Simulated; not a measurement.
A plane-wave DFT run (scalar-relativistic PAW potentials unless the input names others): input and command.

```yaml
crystal:
  lattice:
    - [6.0010660749, 0.0, 0.0]
    - [0.0, 6.3297525346, 0.0]
    - [0.0, 0.0, 4.0495390826]
  atoms:
    - { symbol: Ca, position: [0.0, 0.0, 0.0] }
    - { symbol: Ca, position: [0.5, 0.5, 0.5] }
    - { symbol: Cl, position: [0.2485951842, 0.3526965334, 0.0] }
    - { symbol: Cl, position: [0.7514048158, 0.6473034666, 0.0] }
    - { symbol: Cl, position: [0.7485951842, 0.1473034666, 0.5] }
    - { symbol: Cl, position: [0.2514048158, 0.8526965334, 0.5] }
basis:
  ecutwfc: 420
kpoints:
  mp_grid: { grid: [1, 1, 1] }
hamiltonian:
  xc: pbe
scf:
  occupations: { method: gaussian, width: 0.02 }
  max_iter: 60
output:
  forces: true
  eigenvalues: true
  stress: true
```

```bash
dft run input.yaml --threads 1 --pin off --max-ram 2560MiB --backend cpu --events-out ev --progress --plain --runs-dir out
```

Abridged log:
```
Basis set: ecut = 420 eV, 2993 PW (Γ), exchange–correlation on 90×90×60 points (8 copies of the dense FFT grid, shifted against one another)
Bands: 30, of which v1, the nominal top of the filled ones, is band 24 counted from 1 (23 counted from 0)
Symmetry: 8 space group operations
k-points: 1
SCF iter   1: F=—  HF=-7963.730209 eV  |F-HF|=—  |Δ(HF+E_count)|=         —  Δρ=9.39e-3  dr2=1.98e-1  ethr=1.77e-3  ⟨swp⟩=13.0  Hψ=184  notcnv=0
SCF iter   2: F=—  HF=-7963.708681 eV  |F-HF|=—  |Δ(HF+E_count)|=   2.15e-2  Δρ=4.41e-3  dr2=4.24e-2  ethr=4.13e-4  ⟨swp⟩=2.0  Hψ=54  notcnv=0  defer=2
SCF iter   3: F=—  HF=-7963.718769 eV  |F-HF|=—  |Δ(HF+E_count)|=   1.01e-2  Δρ=1.31e-3  dr2=3.88e-3  ethr=8.83e-5  ⟨swp⟩=2.0  Hψ=44  notcnv=0
automatic band count: iteration 3 solves 28 bands in place of 30: the levels show a gap, and the empty bands left out lie too high to hold charge; the band table lists the bands solved (type scf.n_extra_bands for more)
SCF iter   4: F=—  HF=-7963.719556 eV  |F-HF|=—  |Δ(HF+E_count)|=   7.87e-4  Δρ=1.96e-4  dr2=6.49e-5  ethr=8.08e-6  ⟨swp⟩=2.0  Hψ=42  notcnv=0
SCF iter   5: F=—  HF=-7963.719778 eV  |F-HF|=—  |Δ(HF+E_count)|=   2.22e-4  Δρ=5.34e-5  dr2=4.59e-6  ethr=1.35e-7  ⟨swp⟩=2.0  Hψ=50  notcnv=0
SCF iter   6: F=—  HF=-7963.719785 eV  |F-HF|=—  |Δ(HF+E_count)|=   6.47e-6  Δρ=9.30e-6  dr2=1.39e-7  ethr=9.57e-9  ⟨swp⟩=2.0  Hψ=44  notcnv=0
SCF iter   7: F=-7963.719785 eV  HF=-7963.719785 eV  |F-HF|=1.64e-8  |Δ(HF+E_count)|=   5.15e-7  Δρ=1.90e-6  dr2=6.03e-9  ethr=2.08e-10  ⟨swp⟩=6.0  Hψ=137  notcnv=0
SCF 1 converged in 7 iterations: F = -7963.719785 eV  dr2 = 6.03e-9
SCF converged after 7 iterations
Free energy (F): -7963.719785 eV
Harris-Foulkes:  -7963.719785 eV  (|F-HF|=1.64e-8)
Internal energy: -7963.719785 eV  (E = F + TS)
E sigma→0 (E₀):  -7963.719785 eV
Fermi energy:    5.385953 eV
--- Forces (eV/Å), atoms counted from 1 ---
  atom   1  Ca     0.00000000     0.00000000     0.00000000
  atom   2  Ca     0.00000000     0.00000000     0.00000000
  atom   3  Cl     0.53827847     0.56111630     0.00000000
  atom   4  Cl    -0.53827847    -0.56111630     0.00000000
  atom   5  Cl     0.53827847    -0.56111630     0.00000000
  atom   6  Cl    -0.53827847     0.56111630     0.00000000
--- Stress (GPa, compression-positive) ---
        0.406971       0.000000       0.000000
        0.000000       6.082882       0.000000
        0.000000       0.000000      14.478073
  P = ⅓ Tr σ = 6.9893 GPa (69.893 kbar)
```

Question: Find the fault.

Answer: The fault is one k-point for a small cell (kpoints.mp_grid.grid: [4, 4, 6] → [1, 1, 1], the first being the value of the sound run). Setting it back cures it. The run converged all the same, with an energy at zero smearing 378 meV/atom above the reference's, pressure 6.99 GPa, largest force 0.778 eV/Å, gap on the mesh 5.24 eV, so convergence alone doesn't show that an input is right. A reference run on usual settings, whose relaxation ended at this geometry, converged, and the end of its own relaxation has pressure 3.76 GPa, largest force 0.008 eV/Å, gap on the mesh 5.39 eV (its cell was held, or driven to that pressure on purpose).

The run took 0.82 s on 1 thread of Intel(R) Xeon(R) Platinum 8488C (Sapphire Rapids), on a shared host, peak memory 0.42 GiB.